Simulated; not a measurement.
# CrB2 (P6/mmm): further runs

Runs on CrB2. Level: PBE. Tasks: single point.

Program: an electronic-structure code. These are calculated values, not measurements. Logs are shortened: lines on timing, memory, paths and dates and some standing lists are left out, and cuts for length are marked.

**1. The crystal as given**

The structure is hexagonal, space group P6/mmm (No. 191). The conventional cell has a = 2.970 Å, b = 2.970 Å, c = 3.070 Å, α = 90.00°, β = 90.00°, γ = 120.00°. Around Cr (site symmetry 6/mmm) lie 12 B at 2.30 Å. B (site symmetry -6m2) has 3 B at 1.71 Å as nearest neighbours.

**2. Single point, PBE, collinear spin, ferromagnetic start**

Contents of input.yaml:

```yaml
crystal:
  lattice:
    - [2.97, 0.0, 0.0]
    - [-1.485, 2.5720954492, 0.0]
    - [0.0, 0.0, 3.07]
  atoms:
    - { symbol: Cr, position: [0.0, 0.0, 0.0], spin: 3.0 }
    - { symbol: B, position: [0.6666666667, 0.3333333333, 0.5] }
    - { symbol: B, position: [0.3333333333, 0.6666666667, 0.5] }
hamiltonian:
  xc: pbe
  pseudopotentials: { kind: paw }
magnetization:
  spin_polarized: true
kpoints:
  mp_grid: { grid: [10, 10, 9] }
scf:
  occupations: { method: gaussian, width: 0.023 }
output:
  forces: true
  stress: true
  eigenvalues: true
```

Potentials or basis: built-in PAW.

The run is started by

```bash
$ dft run input.yaml --threads 2 --pin off --max-ram 5632MiB --backend cpu --events-out ev --progress --plain --runs-dir out
```

Standard output:

```text
Warning: RAYON_NUM_THREADS=2 ignored (pool sized by the plan → 2); use --threads N
Engine: dft, x86_64-unknown-linux-gnu
Pseudopotentials: kind: paw
Pseudopotential: Cr, paw, valence charge 14, recommended cutoff 420 eV (normal), Cr.paw
Pseudopotential: B, paw, valence charge 3, recommended cutoff 420 eV (normal), B.paw
Functional definition: PBE
  parameter kappa = 0.804
  parameter beta = 0.06672455060314922
  exchange = pbe_x(kappa = kappa, mu = beta*pi^2/3)
  correlation = pbe_c(beta = beta)
Crystal: 3 atoms, lattice volume = 23.452 Å³
Basis set: ecut = 420 eV, 443 PW (Γ), exchange–correlation on 40×40×48 points (8 copies of the dense FFT grid, shifted against one another)
Bands: 16, of which v1, the nominal top of the filled ones, is band 10 counted from 1 (9 counted from 0)
Symmetry: 24 space group operations
Space group: P6/mmm (ITA 191), of the structure as read, at distance tolerance 2.9e-5 Å
Magnetic group: BNS 191.233 (UNI 1463), of the structure as read, at distance tolerance 2.9e-5 Å
k-points: 70 of 900
Non-local potential: Cr, projectors of the file, l = 0: 3, l = 1: 2, l = 2: 3, l = 3: 1
Non-local potential: B, projectors of the file, l = 0: 2, l = 1: 2, l = 2: 1
PAW form: soft (Blöchl's): semilocal exchange-correlation on the pseudo side does not see the compensation charge
PAW one-centre angular grid: Cr, 590 points (default); XC on 64 Gauss nodes
PAW one-centre angular grid: B, 110 points (default); XC on 64 Gauss nodes
Initial density: superposition of atomic densities (chi_scale 0.1, normalization cell)
Starting moments: Σ|m| = 3 μB on 1 of 3 sites
Initial wavefunctions: pseudopotential atomic-orbital guess
Functional: x = pbe(κ = 0.804, μ = 0.2195149727645171), c = pbe(β = 0.06672455060314922)
SCF iter   1: F=—  HF=-3696.306338 eV  |F-HF|=—  |Δ(HF+E_count)|=         —  Δρ=2.58e-1 (↑2.58e-1 ↓6.46e-2)  dr2=2.14e1  dr2_m=3.86e0  M=0.579 μB ∫|m|=0.598 μB  β_m=0.30  ethr=3.10e-3  ⟨swp⟩=4.3  Hψ=9774  notcnv=0
Mixer restart at iter 1: flushing history
preconditioner: auto → none  [metal: Δε(μ)=0.011 eV  Ē_g=10.918 eV  σ=0.023 eV  W_gap=0.25  n_scr=8 (ndim 8)  ℏωp=26.6 eV  f_vac=0.000  D(μ)=1.53/eV (n_scr^D=20)  sad-step TF]
SCF iter   2: F=—  HF=-3692.204900 eV  |F-HF|=—  |Δ(HF+E_count)|=    4.10e0  Δρ=1.23e-1 (↑1.23e-1 ↓4.48e-2)  dr2=5.78e0  dr2_m=1.01e0  M=0.934 μB ∫|m|=0.955 μB  β_m=0.43  ethr=3.10e-3  ⟨swp⟩=3.0  Hψ=5877  notcnv=0  defer=183
SCF iter   3: F=—  HF=-3690.207740 eV  |F-HF|=—  |Δ(HF+E_count)|=    2.00e0  Δρ=3.09e-2 (↑3.09e-2 ↓1.44e-2)  dr2=1.64e-1  dr2_m=3.26e-2  M=1.357 μB ∫|m|=1.452 μB  β_m=0.54  ethr=3.10e-3  ⟨swp⟩=3.0  Hψ=5062  notcnv=0  defer=182
SCF iter   4: F=—  HF=-3690.498766 eV  |F-HF|=—  |Δ(HF+E_count)|=   2.91e-1  Δρ=8.66e-3 (↑8.66e-3 ↓7.58e-3)  dr2=3.44e-2  dr2_m=3.95e-3  M=1.330 μB ∫|m|=1.433 μB  β_m=0.68  ethr=8.22e-4  ⟨swp⟩=2.1  Hψ=5271  notcnv=0  defer=196
SCF iter   5: F=—  HF=-3690.582916 eV  |F-HF|=—  |Δ(HF+E_count)|=   8.42e-2  Δρ=3.53e-3 (↑2.38e-3 ↓3.53e-3)  dr2=1.57e-3  dr2_m=1.60e-3  M=1.298 μB ∫|m|=1.396 μB  β_m=0.84  ethr=1.72e-4  ⟨swp⟩=2.3  Hψ=4097  notcnv=0  defer=195
SCF iter   6: F=—  HF=-3690.590526 eV  |F-HF|=—  |Δ(HF+E_count)|=   7.61e-3  Δρ=1.46e-3 (↑1.46e-3 ↓6.58e-4)  dr2=1.58e-4  dr2_m=2.35e-4  M=1.279 μB ∫|m|=1.372 μB  β_m=0.89  ethr=7.87e-6  ⟨swp⟩=2.0  Hψ=4686  notcnv=0  defer=194
SCF iter   7: F=—  HF=-3690.590463 eV  |F-HF|=—  |Δ(HF+E_count)|=   6.33e-5  Δρ=4.26e-4 (↑4.26e-4 ↓1.18e-4)  dr2=3.18e-5  dr2_m=1.48e-5  M=1.277 μB ∫|m|=1.368 μB  β_m=0.95  ethr=7.88e-7  ⟨swp⟩=1.8  Hψ=3016  notcnv=0  defer=192
SCF iter   8: F=—  HF=-3690.590457 eV  |F-HF|=—  |Δ(HF+E_count)|=   6.02e-6  Δρ=1.01e-4 (↑5.73e-5 ↓1.01e-4)  dr2=7.80e-7  dr2_m=1.29e-6  M=1.277 μB ∫|m|=1.368 μB  β_m=0.97  ethr=1.59e-7  ⟨swp⟩=2.5  Hψ=3179  notcnv=0  defer=192
SCF iter   9: F=—  HF=-3690.590457 eV  |F-HF|=—  |Δ(HF+E_count)|=   1.61e-7  Δρ=4.98e-5 (↑3.81e-5 ↓4.98e-5)  dr2=1.88e-6  dr2_m=1.57e-8  M=1.276 μB ∫|m|=1.367 μB  β_m=0.77  ethr=3.90e-9  ⟨swp⟩=2.1  Hψ=3362  notcnv=0  defer=192
SCF iter  10: F=—  HF=-3690.590457 eV  |F-HF|=—  |Δ(HF+E_count)|=   2.27e-7  Δρ=1.28e-5 (↑6.16e-6 ↓1.28e-5)  dr2=8.59e-8  dr2_m=3.45e-9  M=1.276 μB ∫|m|=1.367 μB  β_m=0.83  ethr=3.90e-9  ⟨swp⟩=2.5  Hψ=3295  notcnv=0  defer=192
SCF iter  11: F=-3690.590457 eV  HF=-3690.590457 eV  |F-HF|=7.41e-10  |Δ(HF+E_count)|=   7.78e-9  Δρ=1.55e-6 (↑5.39e-7 ↓1.55e-6)  dr2=8.83e-10  dr2_m=1.17e-10  M=1.276 μB ∫|m|=1.367 μB  ethr=4.29e-10  ⟨swp⟩=6.6  Hψ=9947  notcnv=0
SCF 1 converged in 11 iterations: F = -3690.590457 eV  dr2 = 8.83e-10
SCF converged after 11 iterations
Magnetization: 1.2765 μB (10.6382 up, 9.3618 down)
Absolute magnetization: 1.3673 μB (∫|ρ↑−ρ↓|, with the PAW one-centre terms)
Spin contamination: 0.0173 ħ² per cell (⟨S²⟩ above its minimum at these occupations)
Per-site moments (μB) at R_I (Å): [(1.2076985736786776, 0.9493349419585858), (-0.012700071550564171, 0.7073262485354702), (-0.012700071550564285, 0.7073262485354702)]
Free energy (F): -3690.590457 eV
Harris-Foulkes:  -3690.590457 eV  (|F-HF|=7.41e-10)
Internal energy: -3690.590002 eV  (E = F + TS)
E sigma→0 (E₀):  -3690.590230 eV
Entropy (-TS):   -0.000455 eV (-0.152 meV/atom)
Fermi energy:    16.491957 eV
--- Per-component energies (eV) ---
  E_band       = -138.806358
  E_kinetic    = 445.358221
  E_local      = -1464.204297  (includes V_loc(G=0)·N_el)
  E_nonlocal   = 102.182300
  E_hartree    = 640.454930
  E_xc         = -205.745355
  E_vxc        = -256.886104  (∫ρ·V_xc dr)
  E_paw        = -1353.282473  (= ΣΔE_a)
  E_vpaw       = -246.168065  (= ΣTr[D̂ρ^β])
  E_aug_tail   = 0.000403  (compensation charges beyond the density's cutoff)
  E_ewald      = -1855.353730
  E_smearing   = -0.000455  (= −TS)
  E_closure    = -0.000000  (closes the sum)
  Σ components = -3690.590457   (vs F -3690.590457, Δ=0.00e0)
--- Forces (eV/Å), atoms counted from 1 ---
  atom   1  Cr    -0.00000000     0.00000000     0.00000000
  atom   2  B      0.00000000    -0.00000000     0.00000000
  atom   3  B      0.00000000     0.00000000    -0.00000000
  max |Σ_I F_I| component: 1.30e-16 eV/Å
--- Stress (GPa, compression-positive) ---
       -3.198175       0.000000      -0.000000
        0.000000      -3.198175      -0.000000
       -0.000000      -0.000000      -6.346462
  P = ⅓ Tr σ = -4.2476 GPa (-42.476 kbar)
--- Band table (eV; the first three rows and the last of 140) ---
  k-point 0 ↑: bands = ["-56.1635", "-27.5898", "-27.4221", "-27.4221", "1.7369", "12.6337", "12.6337", "12.7462", "13.6938", "16.0275", "16.0275", "18.5453", "18.5453", "21.7212", "21.7212", "23.7249"]
  k-point 1 ↑: bands = ["-56.1626", "-27.6011", "-27.4211", "-27.4211", "1.9066", "11.7988", "12.7679", "12.7679", "14.2680", "15.7760", "15.7760", "18.3083", "18.3083", "22.1910", "22.1910", "23.6360"]
  k-point 2 ↑: bands = ["-56.1606", "-27.6297", "-27.4187", "-27.4187", "2.3918", "10.2707", "13.1622", "13.1622", "14.9169", "15.2485", "15.2485", "17.6590", "17.6590", "23.3325", "23.3325", "23.4301"]
  k-point 69 ↓: bands = ["-54.7614", "-26.2767", "-26.2434", "-26.1595", "6.8356", "7.8636", "9.8144", "12.1021", "12.5595", "18.0994", "18.7055", "19.0623", "19.5119", "20.0952", "22.5588", "27.3176"]
```

Wall time 1.3 s (2 threads of AMD EPYC 9R45 (Zen 5), shared host); peak memory 0.39 GiB.

Results:

```yaml
Free_energy: -3690.5905 eV
Pressure: -4.2 GPa
Band_gap_on_the_k_mesh: none (metal or under the smearing width)
Net_moment: 1.28 μB per cell
Absolute_moment: 1.37 μB per cell
Site_moments: Cr +1.21; B -0.01 μB
```

Levels at points of the mesh, in eV from the Fermi level:
Spin up:
| k point | band 9 | band 10 | band 11 | band 12 | band 13 | band 14 |
| --- | --- | --- | --- | --- | --- | --- |
| (0.00, 0.00, 0.00) | -2.80 | -0.46 | -0.46 | 2.05 | 2.05 | 5.23 |
| (0.00, -0.50, 0.00) | -3.81 | -0.84 | -0.06 | 0.39 | 3.38 | 5.67 |
Spin down:
```
            k point  band 7  band 8  band 9  band 10  band 11  band 12
 (0.00, 0.00, 0.00)   -3.41   -2.78   -2.47     0.43     0.43     2.75
(0.00, -0.50, 0.00)   -4.07   -3.68   -2.81     0.02     1.17     1.93
```

Caveat: a cell with one magnetic atom can't hold antiferromagnetic order, which such compounds often take.

**3. Single point, PBE, collinear spin, ferromagnetic start**

input.yaml: that of step 2 with these lines changed.

```diff
@@ -17,3 +17,3 @@
 scf:
-  occupations: { method: gaussian, width: 0.023 }
+  occupations: { method: gaussian, width: 0.024 }
 output:
```

Potentials or basis: built-in PAW.

The run is started by

```bash
$ dft run input.yaml --threads 2 --pin off --max-ram 5632MiB --backend cpu --events-out ev --progress --plain --runs-dir out
```

Standard output:

```text
Warning: RAYON_NUM_THREADS=2 ignored (pool sized by the plan → 2); use --threads N
[... 9 set-up lines as earlier in the session ...]
Crystal: 3 atoms, lattice volume = 23.452 Å³
Basis set: ecut = 420 eV, 443 PW (Γ), exchange–correlation on 40×40×48 points (8 copies of the dense FFT grid, shifted against one another)
Bands: 16, of which v1, the nominal top of the filled ones, is band 10 counted from 1 (9 counted from 0)
[... 2 set-up lines as earlier in the session ...]
Magnetic group: BNS 191.233 (UNI 1463), of the structure as read, at distance tolerance 2.9e-5 Å
k-points: 70 of 900
[... 6 set-up lines as earlier in the session ...]
Starting moments: Σ|m| = 3 μB on 1 of 3 sites
[... 2 set-up lines as earlier in the session ...]
SCF iter   1: F=—  HF=-3696.306344 eV  |F-HF|=—  |Δ(HF+E_count)|=         —  Δρ=2.58e-1 (↑2.58e-1 ↓6.46e-2)  dr2=2.14e1  dr2_m=3.86e0  M=0.578 μB ∫|m|=0.598 μB  β_m=0.30  ethr=3.10e-3  ⟨swp⟩=4.3  Hψ=9774  notcnv=0
Mixer restart at iter 1: flushing history
preconditioner: auto → none  [metal: Δε(μ)=0.011 eV  Ē_g=10.918 eV  σ=0.024 eV  W_gap=0.24  n_scr=8 (ndim 8)  ℏωp=26.6 eV  f_vac=0.000  D(μ)=1.58/eV (n_scr^D=20)  sad-step TF]
SCF iter   2: F=—  HF=-3692.204491 eV  |F-HF|=—  |Δ(HF+E_count)|=    4.10e0  Δρ=1.23e-1 (↑1.23e-1 ↓4.48e-2)  dr2=5.78e0  dr2_m=1.01e0  M=0.934 μB ∫|m|=0.955 μB  β_m=0.43  ethr=3.10e-3  ⟨swp⟩=3.0  Hψ=5877  notcnv=0  defer=183
SCF iter   3: F=—  HF=-3690.207826 eV  |F-HF|=—  |Δ(HF+E_count)|=    2.00e0  Δρ=3.09e-2 (↑3.09e-2 ↓1.44e-2)  dr2=1.65e-1  dr2_m=3.27e-2  M=1.358 μB ∫|m|=1.452 μB  β_m=0.54  ethr=3.10e-3  ⟨swp⟩=3.0  Hψ=5066  notcnv=0  defer=182
SCF iter   4: F=—  HF=-3690.498795 eV  |F-HF|=—  |Δ(HF+E_count)|=   2.91e-1  Δρ=8.64e-3 (↑8.64e-3 ↓7.61e-3)  dr2=3.44e-2  dr2_m=3.97e-3  M=1.330 μB ∫|m|=1.433 μB  β_m=0.68  ethr=8.23e-4  ⟨swp⟩=2.1  Hψ=5271  notcnv=0  defer=196
SCF iter   5: F=—  HF=-3690.582934 eV  |F-HF|=—  |Δ(HF+E_count)|=   8.41e-2  Δρ=3.47e-3 (↑2.36e-3 ↓3.47e-3)  dr2=1.54e-3  dr2_m=1.55e-3  M=1.298 μB ∫|m|=1.397 μB  β_m=0.84  ethr=1.72e-4  ⟨swp⟩=2.3  Hψ=4095  notcnv=0  defer=195
SCF iter   6: F=—  HF=-3690.590530 eV  |F-HF|=—  |Δ(HF+E_count)|=   7.60e-3  Δρ=1.37e-3 (↑1.37e-3 ↓7.65e-4)  dr2=8.58e-5  dr2_m=2.40e-4  M=1.279 μB ∫|m|=1.373 μB  β_m=0.91  ethr=7.72e-6  ⟨swp⟩=2.0  Hψ=4694  notcnv=0  defer=194
SCF iter   7: F=—  HF=-3690.590493 eV  |F-HF|=—  |Δ(HF+E_count)|=   3.70e-5  Δρ=6.28e-4 (↑6.28e-4 ↓9.39e-5)  dr2=1.03e-4  dr2_m=2.33e-5  M=1.276 μB ∫|m|=1.368 μB  β_m=0.90  ethr=4.29e-7  ⟨swp⟩=1.8  Hψ=3133  notcnv=0  defer=192
SCF iter   8: F=—  HF=-3690.590479 eV  |F-HF|=—  |Δ(HF+E_count)|=   1.39e-5  Δρ=1.52e-4 (↑4.94e-5 ↓1.52e-4)  dr2=4.63e-6  dr2_m=1.71e-6  M=1.277 μB ∫|m|=1.368 μB  β_m=0.81  ethr=4.29e-7  ⟨swp⟩=2.5  Hψ=3254  notcnv=0  defer=192
SCF iter   9: F=—  HF=-3690.590477 eV  |F-HF|=—  |Δ(HF+E_count)|=   1.68e-6  Δρ=4.26e-5 (↑3.81e-5 ↓4.26e-5)  dr2=3.09e-8  dr2_m=3.40e-7  M=1.277 μB ∫|m|=1.367 μB  β_m=0.90  ethr=2.31e-8  ⟨swp⟩=1.7  Hψ=2681  notcnv=0  defer=192
SCF iter  10: F=—  HF=-3690.590477 eV  |F-HF|=—  |Δ(HF+E_count)|=   1.35e-8  Δρ=5.76e-6 (↑5.76e-6 ↓5.39e-6)  dr2=9.02e-10  dr2_m=6.29e-9  M=1.276 μB ∫|m|=1.367 μB  β_m=0.81  ethr=1.54e-10  ⟨swp⟩=2.0  Hψ=3375  notcnv=0  defer=192
SCF iter  11: F=-3690.590477 eV  HF=-3690.590477 eV  |F-HF|=3.25e-9  |Δ(HF+E_count)|=  1.76e-10  Δρ=3.17e-6 (↑3.17e-6 ↓6.68e-7)  dr2=3.60e-9  dr2_m=4.06e-10  M=1.276 μB ∫|m|=1.367 μB  ethr=4.51e-12  ⟨swp⟩=5.6  Hψ=9602  notcnv=0
SCF 1 converged in 11 iterations: F = -3690.590477 eV  dr2 = 3.60e-9
SCF converged after 11 iterations
Magnetization: 1.2764 μB (10.6382 up, 9.3618 down)
Absolute magnetization: 1.3671 μB (∫|ρ↑−ρ↓|, with the PAW one-centre terms)
Spin contamination: 0.0173 ħ² per cell (⟨S²⟩ above its minimum at these occupations)
Per-site moments (μB) at R_I (Å): [(1.207565294401616, 0.9493349419585858), (-0.012693785902173012, 0.7073262485354702), (-0.012693785902173047, 0.7073262485354702)]
Free energy (F): -3690.590477 eV
Harris-Foulkes:  -3690.590477 eV  (|F-HF|=3.25e-9)
Internal energy: -3690.589983 eV  (E = F + TS)
E sigma→0 (E₀):  -3690.590230 eV
Entropy (-TS):   -0.000494 eV (-0.165 meV/atom)
Fermi energy:    16.491613 eV
--- Per-component energies (eV) ---
  E_band       = -138.807045
  E_kinetic    = 445.358262
  E_local      = -1464.208119  (includes V_loc(G=0)·N_el)
  E_nonlocal   = 102.183057
  E_hartree    = 640.458278
  E_xc         = -205.745183
  E_vxc        = -256.885882  (∫ρ·V_xc dr)
  E_paw        = -1353.282951  (= ΣΔE_a)
  E_vpaw       = -246.168454  (= ΣTr[D̂ρ^β])
  E_aug_tail   = 0.000403  (compensation charges beyond the density's cutoff)
  E_ewald      = -1855.353730
  E_smearing   = -0.000494  (= −TS)
  E_closure    = 0.000000  (closes the sum)
  Σ components = -3690.590477   (vs F -3690.590477, Δ=0.00e0)
--- Forces (eV/Å), atoms counted from 1 ---
  atom   1  Cr    -0.00000000     0.00000000     0.00000000
  atom   2  B      0.00000000    -0.00000000     0.00000000
  atom   3  B      0.00000000     0.00000000    -0.00000000
  max |Σ_I F_I| component: 9.25e-17 eV/Å
--- Stress (GPa, compression-positive) ---
       -3.199474       0.000000      -0.000000
        0.000000      -3.199474      -0.000000
       -0.000000      -0.000000      -6.344021
  P = ⅓ Tr σ = -4.2477 GPa (-42.477 kbar)
--- Band table (eV; the first three rows and the last of 140) ---
  k-point 0 ↑: bands = ["-56.1635", "-27.5897", "-27.4222", "-27.4222", "1.7370", "12.6337", "12.6337", "12.7462", "13.6938", "16.0276", "16.0276", "18.5453", "18.5453", "21.7213", "21.7213", "23.7249"]
  k-point 1 ↑: bands = ["-56.1627", "-27.6010", "-27.4212", "-27.4212", "1.9066", "11.7988", "12.7678", "12.7678", "14.2681", "15.7761", "15.7761", "18.3083", "18.3083", "22.1911", "22.1911", "23.6360"]
  k-point 2 ↑: bands = ["-56.1606", "-27.6295", "-27.4188", "-27.4188", "2.3919", "10.2707", "13.1622", "13.1622", "14.9169", "15.2486", "15.2486", "17.6589", "17.6589", "23.3325", "23.3325", "23.4301"]
  k-point 69 ↓: bands = ["-54.7616", "-26.2768", "-26.2436", "-26.1597", "6.8356", "7.8636", "9.8145", "12.1020", "12.5595", "18.0994", "18.7054", "19.0621", "19.5118", "20.0951", "22.5587", "27.3176"]
```

It took 1.3 s on 2 threads of AMD EPYC 9R45 (Zen 5), shared host; peak memory 0.39 GiB.

What came out:

```yaml
Free_energy: -3690.5905 eV
Pressure: -4.2 GPa
Band_gap_on_the_k_mesh: none (metal or under the smearing width)
Net_moment: 1.28 μB per cell
Absolute_moment: 1.37 μB per cell
Site_moments: Cr +1.21; B -0.01 μB
```

Stress tensor (GPa, compression positive):
```
-3.20  0.00  0.00
 0.00 -3.20  0.00
 0.00  0.00 -6.34
```

Levels at points of the mesh, in eV from the Fermi level:
Spin up:
```csv
k point,band 9,band 10,band 11,band 12,band 13,band 14
"(0.00, 0.00, 0.00)",-2.80,-0.46,-0.46,2.05,2.05,5.23
"(0.00, -0.50, 0.00)",-3.81,-0.84,-0.06,0.39,3.38,5.67
```
Spin down:
| k point | band 6 | band 7 | band 8 | band 9 | band 10 | band 11 | band 12 | band 13 |
| --- | --- | --- | --- | --- | --- | --- | --- | --- |
| (0.00, 0.00, 0.00) | -3.41 | -3.41 | -2.78 | -2.47 | 0.43 | 0.43 | 2.75 | 2.75 |
| (0.00, -0.50, 0.00) | -10.32 | -4.07 | -3.68 | -2.81 | 0.03 | 1.17 | 1.93 | 3.37 |

Caveat: a cell with one magnetic atom can't hold antiferromagnetic order, which such compounds often take.

(Continued in part 2 of 2.)
